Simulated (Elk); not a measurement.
## Core levels of Hg

```yaml
crystal:
  lattice:
    - [3.41330, 0.00000, 0.00000]
    - [0.00000, 5.49913, 0.00000]
    - [-1.69985, 0.00000, 3.02413]
  atoms:
    - { symbol: Hg, position: [0.65156, 0.25000, 0.80423] }
    - { symbol: Hg, position: [0.34844, 0.75000, 0.19577] }
```

Atom numbers follow the list: Hg1, Hg2.

Conventional cell: a = 3.413 Å, b = 5.499 Å, c = 3.469 Å, α = 90.00°, β = 119.34°, γ = 90.00°. Around Hg (atom 1) lie 12 Hg at 3.31 to 3.48 Å.

Structure from Materials Project entry mp-975272 (possibly hypothetical), not relaxed further.

Theory: Elk 11.2.3 with local patches, DFT, PBE, all-electron APW+lo, Dirac cores, scalar-relativistic bands.

The runs use a Γ-centred 11×6×11 k mesh, Fermi–Dirac smearing of 0.0544 eV, R·Kmax = 8 on the mean sphere radius, lmax = 10, no spin polarisation; no run of a second program bears this one out, and levels, gaps and moments can depend on Elk's basis and start.

Levels are Kohn–Sham eigenvalues in eV below the Fermi level. Cores are solved by the Dirac equation on point nuclei, without Breit or QED terms; the bands are scalar-relativistic. These are initial-state values: measured binding energies are usually larger (except deep s levels of the heaviest atoms), while splittings and shifts carry over better.

Question: List the core levels of Hg1.

Answer: 1s 83045.9, 2s 14703.3, 2p1/2 14104.2, 2p3/2 12156.1, 3s 3486.0, 3p1/2 3216.8, 3p3/2 2785.3, 3d3/2 2340.8, 3d5/2 2248.3, 4s 763.64, 4p1/2 648.30, 4p3/2 544.10, 4d3/2 355.91, 4d5/2 336.49, 4f5/2 94.33, 4f7/2 90.14, 5s 114.01.

Question: What are the spin–orbit splittings of the core shells of Hg1?

Answer: 2p 1948.1 eV, 3p 431.5 eV, 3d 92.5 eV, 4p 104.2 eV, 4d 19.4 eV, 4f 4.2 eV.

Shifts from these values (positive: deeper below the Fermi level) under changes of the run:

```tsv
change	Hg1 1s (eV)	Hg1 5s (eV)
functional revPBE	?	?
volume scaled by 0.98	+0.06	+0.06
```

Question: Fill in "Hg1 5s (eV)" for the row "functional revPBE".

Answer: +0.01.

Question: Fill in "Hg1 1s (eV)" for the row "functional revPBE".

Answer: +1.98.

Time and hardware: 3 timed runs behind this (inputs of 2 atoms) took 2.1 to 3.7 min of wall time each, on one thread (processor not recorded).
